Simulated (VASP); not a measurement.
# CdTe: training a machine-learned force field on the fly

CdTe, F-43m (no. 216), 24 atoms in the cell. PBE, on-the-fly training of a machine-learned force field; PAW potentials Te, Cd (PBE set).

Ensemble: NpT.

## Input

INCAR.step1:
```
GGA = PE ; PREC = Normal
ENCUT = 360 ; EDIFF = 1E-5
NELM = 60 ; ALGO = Normal
LREAL = Auto ; LASPH = T
ISMEAR = 0 ; SIGMA = 0.05
ISYM = 0 ; LWAVE = F
LCHARG = F ; IBRION = 0
NSW = 4000 ; POTIM = 4.0
TEBEG = 180 ; TEEND = 780
MDALGO = 3 ; ISIF = 3
LANGEVIN_GAMMA = 10 10 ; LANGEVIN_GAMMA_L = 10
PMASS = 100 ; RANDOM_SEED = 473353 0 0
ML_LMLFF = T ; ML_MODE = train
KPAR = 2 ; NCORE = 4
```

INCAR.step2:
```
GGA = PE ; PREC = Normal
ENCUT = 360 ; EDIFF = 1E-5
NELM = 60 ; ALGO = Normal
LREAL = Auto ; LASPH = T
ISMEAR = 0 ; SIGMA = 0.05
ISYM = 0 ; LWAVE = F
LCHARG = F ; ML_LMLFF = T
ML_MODE = refit ; KPAR = 2
NCORE = 4
```

KPOINTS:
```
k-points
0
Monkhorst-Pack
  2 2 1
```

POSCAR:
```
CdTe
1.0
    0.0000000000      6.4100000000      6.4100000000
    6.4100000000      0.0000000000      6.4100000000
    9.6150000000      9.6150000000      0.0000000000
Te Cd
12 12
Direct
    0.3750000000      0.3750000000      0.2500000000
    0.3750000000      0.3750000000      0.5833333333
    0.3750000000      0.3750000000      0.9166666667
    0.3750000000      0.8750000000      0.2500000000
    0.3750000000      0.8750000000      0.5833333333
    0.3750000000      0.8750000000      0.9166666667
    0.8750000000      0.3750000000      0.2500000000
    0.8750000000      0.3750000000      0.5833333333
    0.8750000000      0.3750000000      0.9166666667
    0.8750000000      0.8750000000      0.2500000000
    0.8750000000      0.8750000000      0.5833333333
    0.8750000000      0.8750000000      0.9166666667
    0.0000000000      0.0000000000      0.0000000000
    0.0000000000      0.0000000000      0.3333333333
    0.0000000000      0.0000000000      0.6666666667
    0.0000000000      0.5000000000      0.0000000000
    0.0000000000      0.5000000000      0.3333333333
    0.0000000000      0.5000000000      0.6666666667
    0.5000000000      0.0000000000      0.0000000000
    0.5000000000      0.0000000000      0.3333333333
    0.5000000000      0.0000000000      0.6666666667
    0.5000000000      0.5000000000      0.0000000000
    0.5000000000      0.5000000000      0.3333333333
    0.5000000000      0.5000000000      0.6666666667
```

Commands (each step's output is kept before the next begins):
```
cat potpaw_PBE.64/Te/POTCAR potpaw_PBE.64/Cd/POTCAR > POTCAR
cp INCAR.step1 INCAR
mpirun -np 8 vasp_std > vasp.out
cp ML_ABN ../ML_AB1
cp ML_FFN ../ML_FFB
cp ML_ABN ML_AB
cp INCAR.step2 INCAR
mpirun -np 8 vasp_std > vasp.out
cp ML_FFN ../ML_FF
```

## Result

- Force error on the training data (eV/Å): 0.0266
- Energy error on the training data (eV/atom): 0.00239
- Steps with first-principles forces: 236
- Steps in all: 4000

Stages of the training:

| From (K) | To (K) | Steps | With first-principles forces | Force error (eV/Å) |
|---|---|---|---|---|
| 180 | 780 | 4000 | 236 | 0.0275 |

The force field was trained in 4000 steps, 236 of them with a first-principles calculation.

VASP 6.6.1 took 1964 s on 8 cores (Intel Xeon 6975P-C (Granite Rapids)), a shared host.
